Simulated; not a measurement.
EuGe3Pt:

```xyz
5
Lattice="-2.2317 2.2317 5.0312 2.2317 -2.2317 5.0312 2.2317 2.2317 -5.0312" Properties=species:S:1:pos:R:3 pbc="T T T"
Pt    0.0000    0.0000    6.5156
Eu    0.0000    0.0000    0.0000
Ge    2.2317    0.0000    2.5849
Ge    0.0000    2.2317    2.5849
Ge    0.0000    0.0000    4.0703
```

Alike in all runs: program unnamed; functional PBEsol; potentials or basis built-in PAW; cutoff 420 eV (not typed: the program's choice for these potentials); k mesh 8 × 8 × 8; occupations fermi-dirac, width 0.05 eV.

The same cell was started in several ways:

```tsv
start	free energy over the lowest (meV/atom)	net moment (μB)	site or absolute moments (μB)	gap
collinear spin, random start of up to 4.29 μB	0.0	6.77	Pt -0.02; Eu +6.73; Ge -0.01	none (metal or under the smearing width)
collinear spin, ferromagnetic start of up to 8.5 μB	0.0	6.77	Pt -0.02; Eu +6.73; Ge -0.01	none (metal or under the smearing width)
no spin polarisation	1382.6	-	-	none (metal or under the smearing width)
collinear spin, ferromagnetic start of up to 7 μB	0.0	6.77	Pt -0.02; Eu +6.73; Ge -0.01	none (metal or under the smearing width)
```

Allowing spin polarisation gains 1383 meV/atom. A still lower state may exist.

Caveats: without U or exact exchange the f levels are misplaced, which can close gaps and shift moments and volumes.

Cost: 4 timed runs behind this (PBEsol single point; inputs of 5 atoms) needed 42 s to 1.7 min of wall time each, on one thread of Intel Xeon at 2.3 GHz. Launch command: `dft run input.yaml --threads 1 --pin off --max-ram 3584MiB --backend cpu --events-out ev --progress --plain --runs-dir out`. The hosts were shared, and the program was a development build.
